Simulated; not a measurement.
## Debugging a calculation of HfS

Intended: HfS, PBE, plane waves and PAW. The input:

```yaml
crystal:
  lattice:
    - [3.3851959966, 0.0, 0.0]
    - [-1.6925979983, 2.9316657298, 0.0]
    - [0.0, 0.0, 3.42923596]
  atoms:
    - { symbol: Hf, position: [0.0, 0.0, 0.0] }
    - { symbol: S, position: [0.6666666667, 0.3333333333, 0.5] }
basis:
  ecutwfc: 420
kpoints:
  mp_grid: { grid: [12, 12, 12] }
hamiltonian:
  xc: pbe
  hubbard: { sites: [{ species: S, l: d, u_eff: 4.0 }] }
scf:
  occupations: { method: gaussian, width: 0.1 }
output:
  forces: true
  stress: true
  eigenvalues: true
```

Command:

```bash
dft run input.yaml --threads 1 --pin off --max-ram 2560MiB --backend cpu --events-out ev --progress --plain --runs-dir out
```

Output, shortened:

```text
Error: inconsistent input (hamiltonian.hubbard.sites[].l, hamiltonian.hubbard.sites[].shell): the file of S doesn't list 3d, and it can't be added: PBE doesn't bind the shell 3d of the free atom, whose level lies at +0.71 eV. Type an atom or ion with it (hamiltonian.pseudopotentials.projection_atoms), take another file or name another shell
```

Question: What is the cause?
A. A Hubbard U on a shell that the atom lacks
B. Two atoms' positions swapped
C. A functional's name that the program doesn't know
D. Cartesian positions typed as fractional ones
E. Lattice vectors in bohr read as angstrom

Answer: A. The term needs an orbital to project on. The cure is the entry removed.

Mended input, as a difference:

```diff
 hamiltonian:
-  hubbard: { sites: [{ species: S, l: d, u_eff: 4.0 }] }
```

With the mended input the run converges and gives a pressure of 2.25 GPa, no gap.

Time of the mended run: 9.3 s on 1 thread of Intel(R) Xeon(R) Processor @ 2.70GHz, with other jobs on the host, peak memory 0.42 GiB.